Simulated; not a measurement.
## TlCl: the effect of functional

Crystal: TlCl.

```
Tl Cl
1.0
     0.00000    3.21955    3.21955
     3.21955    0.00000    3.21955
     3.21955    3.21955    0.00000
Tl Cl
1 1
Direct
  0.00000 0.00000 0.00000
  0.50000 0.50000 0.50000
```

The cell comes from a database or a generator and needn't be the stable form of this composition.

Alike in all runs:

* Program: an electronic-structure code
* Task: band structure
* Potentials or basis: built-in PAW
* k mesh: 7 × 7 × 7
* Occupations: fermi-dirac, width 0.05 eV
* Spin: no spin polarisation

**Question.** One run gave: pressure -2.5 GPa. Which functional did it use?
A. PBEsol
B. RPBE
C. PBE
D. LDA
E. r2SCAN

**Answer.** D.

```tsv
functional	cutoff	pressure (GPa)
LDA	420 eV (not typed: the program's choice for these potentials)	-2.5
PBE	420 eV (not typed: the program's choice for these potentials)	0.9
PBEsol	420 eV (not typed: the program's choice for these potentials)	-1.0
RPBE	420 eV (not typed: the program's choice for these potentials)	2.7
revPBE	420 eV (not typed: the program's choice for these potentials)	2.2
BLYP	420 eV (not typed: the program's choice for these potentials)	2.3
r2SCAN	500 eV (not typed: the program's choice for these potentials)	0.0
```

Caveats: the PAW data sets come from PBE, with cores solved anew for the run's functional, which leaves a small shift of forces and pressure (some runs).

Wall time of the runs with 2 atoms in the input: PBE band structure, 2.5 s; PBEsol band structure, 2.5 s; RPBE band structure, 2.6 s; BLYP band structure, 3.2 s; LDA band structure, 3.3 s; revPBE band structure, 3.4 s; r2SCAN band structure, 6.3 s. They ran on 2 threads of Arm Neoverse V1. The times give a sense of scale, and aren't a controlled comparison. The hosts were shared, and the program was a development build.
